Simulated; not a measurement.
From the elastic tensor of MgRh at 25 GPa (stress–strain coefficients) to moduli and sound speeds

These are results of an electronic-structure code, DFT PBEsol, scalar-relativistic, plane waves, PAW, not measurements. Plane waves to 420 eV; Γ-centred k mesh 14×14×14; Fermi-Dirac smearing of 0.15 eV. No spin polarisation.

The structure is cubic, space group Pm-3m (No. 221). Conventional cell: a = 2.941 Å, b = 2.941 Å, c = 2.941 Å, α = 90.00°, β = 90.00°, γ = 90.00°. Around Mg (site symmetry m-3m) lie 8 Rh at 2.55 Å. Around Rh (site symmetry m-3m) lie 8 Mg at 2.55 Å.

In a metal, frequencies and elastic constants depend on the k mesh and the smearing, soft modes and shear constants most. Other phases may be more stable at this pressure.

Relaxed-ion constants (GPa, on the Cartesian axes of the calculation):
```
314.7 187.9 187.9   0.0   0.0   0.0
187.9 314.7 187.9   0.0   0.0   0.0
187.9 187.9 314.7   0.0   0.0   0.0
  0.0   0.0   0.0 123.7   0.0   0.0
  0.0   0.0   0.0   0.0 123.7   0.0
  0.0   0.0   0.0   0.0   0.0 123.7
```

Density 8.303 g/cm³; 2 atoms in 25.44 Å³.

The values that follow are for a polycrystal of randomly turned grains, by Hill's mean where one number stands.

With S = C⁻¹: B_V = (C11+C22+C33+2(C12+C13+C23))/9, G_V = (C11+C22+C33−C12−C13−C23+3(C44+C55+C66))/15, 1/B_R = S11+S22+S33+2(S12+S13+S23), 15/G_R = 4(S11+S22+S33−S12−S13−S23)+3(S44+S55+S66); Hill is their mean. Then v_l = √((B+4G/3)/ρ), v_t = √(G/ρ), v_m = [(2/v_t³+1/v_l³)/3]^(−1/3) and Θ = (ħ/k_B)·v_m·(6π²n/V)^(1/3) for n atoms in the volume V; E = 9BG/(3B+G), ν = (3B−2G)/(2(3B+G)) and A^U = 5G_V/G_R + B_V/B_R − 6.

```json
{"Bulk modulus, Voigt / Reuss / Hill": "230.2 / 230.2 / 230.2 GPa", "Shear modulus, Voigt / Reuss / Hill": "99.6 / 89.6 / 94.6 GPa", "Young's modulus": "250 GPa", "Poisson ratio": "0.319", "Pugh ratio B/G": "2.43", "Universal anisotropy index": "0.56", "Longitudinal and transverse sound speeds": "6551 and 3375 m/s", "Debye temperature from the mean sound speed": "482 K"}
```

Cost: 1 run of about 0.79 core-minutes, on Arm Neoverse V2 (shared hosts).